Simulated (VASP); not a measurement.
Here is a VASP 6.6.1 calculation.

File INCAR:

```
PREC = Accurate
ENCUT = 520
EDIFF = 1E-6
ISMEAR = 0
SIGMA = 0.02
LREAL = False
LASPH = True
NELM = 100
ALGO = Fast
ISIF = 2
LWAVE = False
LCHARG = False
GGA = PE
NBANDS = 28
```

The input KPOINTS:

```
regular mesh
0
Gamma
  9 9 9
```

Contents of POSCAR:

```
TlBiTe2
1.0
    2.3131360717      1.3354897336      8.0732910503
   -2.3131360717      1.3354897336      8.0732910503
    0.0000000000     -2.6709794673      8.0732910503
Tl Bi Te
1 1 2
Direct
    0.0000000000      0.0000000000      0.0000000000
    0.5000000000      0.5000000000      0.5000000000
    0.7604175659      0.7604175659      0.7604175659
    0.2395824341      0.2395824341      0.2395824341
```

Potentials or basis: VASP PAW PBE potentials, release 64 (Tl_d, Bi_d, Te).

The run is started by

```console
$ cat potpaw_PBE.64/Tl_d/POTCAR potpaw_PBE.64/Bi_d/POTCAR potpaw_PBE.64/Te/POTCAR > POTCAR
$ mpirun -np 1 vasp_std > vasp.out
```

Problem. Estimate the pressure.

Solution. -0.8 GPa.

Problem. Estimate the band gap on the k mesh.

Solution. 0.45 eV, indirect (least direct gap 0.52 eV).

Stress tensor (GPa, compression positive):
```
-0.86  0.00  0.00
 0.00 -0.86  0.00
 0.00  0.00 -0.77
```

Caveat: spin-orbit coupling is left out, which as a rule narrows the gap of such compounds by several tenths of an eV; an odd mesh through Γ misses points on the zone boundary, where band edges often lie.

The PBE single point behind this (4 atoms in its input) needed 9.9 min (wall time) on one MPI rank of Intel Xeon Platinum 8559C (Emerald Rapids). The host was shared with other jobs.
